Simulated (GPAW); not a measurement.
Input of a GPAW 26.7.0 run:

File run.py:

```python
import json
import numpy as np
from ase import Atoms
from ase.dft.bandgap import bandgap
from ase.io import write
from gpaw import GPAW, PW
from gpaw.response.g0w0 import G0W0

atoms = Atoms(['Se', 'Mg'],
              cell=[[0.0, 2.9689276942, 2.9689276942],
                    [2.9689276942, 0.0, 2.9689276942],
                    [2.9689276942, 2.9689276942, 0.0]],
              scaled_positions=[[0.75, 0.75, 0.75],
                                [0.0, 0.0, 0.0]],
              pbc=True)

calc = GPAW(mode=PW(600),
            xc='PBE',
            kpts={'size': (4, 4, 4), 'gamma': True},
            occupations={'name': 'fermi-dirac', 'width': 0.001},
            nbands=16,
            convergence={'density': 1e-06},
            maxiter=150,
            txt='gpaw.txt')
atoms.calc = calc
energy = atoms.get_potential_energy()
calc.write('gs.gpw')
write('result.traj', atoms)
print(f'Energy: {energy:.6f} eV')
print('Fermi level:', round(calc.get_fermi_level(), 4), 'eV')
print(f'Gap: {bandgap(calc)[0]:.4f} eV, direct: {bandgap(calc, direct=True)[0]:.4f} eV')

calc.diagonalize_full_hamiltonian(nbands=473)
calc.write('full.gpw', mode='all')

ibz = calc.get_ibz_k_points()
gap, vbm, cbm = bandgap(calc, output=None)
gap, direct, _ = bandgap(calc, direct=True, output=None)
gamma = int(np.abs(ibz).sum(1).argmin())
kpts = sorted({gamma, vbm[1], cbm[1], direct[1]})
gw = G0W0(calc='full.gpw',
          filename='gw',
          ecut=250,
          ecut_extrapolation=True,
          relbands=(-2, 2),
          kpts=kpts,
          integrate_gamma='WS',
          ppa=True)
gw.calculate()
results = {mode: {key: np.asarray(r[key]).tolist() for key in ['f', 'eps', 'vxc', 'exx', 'sigma', 'Z', 'qp', 'sigma_eskn']}
           for mode, r in gw.all_results.items()}
json.dump({'kpts': ibz[kpts].tolist(), 'results': results}, open('gw.json', 'w'))
for mode, r in results.items():
    f, qp = np.array(r['f']), np.array(r['qp'])
    print(mode, 'quasiparticle energies (eV):')
    print(qp.round(3))
    print(mode, 'gap:', round(qp[f < 0.5].min() - qp[f > 0.5].max(), 4), 'eV')
```

Potentials or basis: GPAW PAW data sets (gpaw-data 1.2.1), pw.

Launch:

```bash
$ OMP_NUM_THREADS=1 python run.py
```

**Question.** What does it give for the quasiparticle gap?

**Answer.** 4.23 eV.

**Question.** What does it give for the least direct quasiparticle gap?

**Answer.** 4.23 eV.

**Question.** Predict the band gap on the k mesh, mean-field level.

**Answer.** 2.67 eV, direct.

Caveat: the k mesh is coarse (spacing up to 0.46 Å⁻¹), so the values aren't converged; the quasiparticle gap is taken among the few k points that were corrected; the long-wavelength limit can be off by a per cent or two.

Timing: the GPAW run behind this (2 atoms in its input) took 31 min of wall time on one thread of Intel Xeon Platinum 8488C (Sapphire Rapids). The host was shared with other jobs, which can slow a run.
